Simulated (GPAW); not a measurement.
Crystal: Hf2AlSi.

```
CELL_PARAMETERS angstrom
3.82768 0.00000 0.00000
0.00000 1.89009 5.04267
0.00000 -1.89009 5.04267
ATOMIC_POSITIONS crystal
Hf 0.00000 0.14667 0.14667
Hf 0.50000 0.85382 0.85382
Si 0.00000 0.42117 0.42117
Al 0.50000 0.57834 0.57834
```

The cell comes from a database or a generator and needn't be the stable form of this composition.

* Program: GPAW 26.7.0
* Task: single point
* Functional: PBEsol
* Potentials or basis: PAW data sets generated in the run's folder for this functional
* Cutoff: 600 eV
* Basis: pw
* k mesh: 7 × 8 × 8
* Occupations: fermi-dirac, width 0.05 eV
* Spin: no spin polarisation

On this cell: pressure -3.4 GPa; largest force 0.094 eV/Å; band gap on the k mesh none (metal or under the smearing width).

The same run follows on a disturbed copy (atoms moved at random, drawn with an rms of 0.05 Å):

```xyz
4
Lattice="3.8277 0.0000 0.0000 0.0000 1.8901 5.0427 0.0000 -1.8901 5.0427" Properties=species:S:1:pos:R:3 pbc="T T T"
Hf   -0.0013    0.0114    1.4730
Hf    1.9225    0.0007    8.6401
Si   -0.0105   -0.0405    4.2826
Al    1.9482   -0.0070    5.8127
```

Task: What changes?

Result: The energy (extrapolated to zero smearing) moves by +11.3 meV/atom; pressure -3.1 GPa; largest force 0.802 eV/Å; band gap on the k mesh none (metal or under the smearing width).

Forces in eV/Å, atoms in the order of the input:
```
Hf   0.255 -0.256  0.345
Hf  -0.102 -0.244 -0.392
Si   0.382  0.342 -0.528
Al  -0.535  0.158  0.576
```

Stress tensor (GPa, compression positive):
```
-2.47 -0.01 -0.31
-0.01 -3.30 -0.04
-0.31 -0.04 -3.63
```

Run times: of two timed runs behind this (PBEsol single point; inputs of 4 atoms), the shorter took 2.4 min of wall time and the longer 6.6 min, on one thread of Arm Neoverse V2. The hosts were shared with other jobs, which can slow a run.
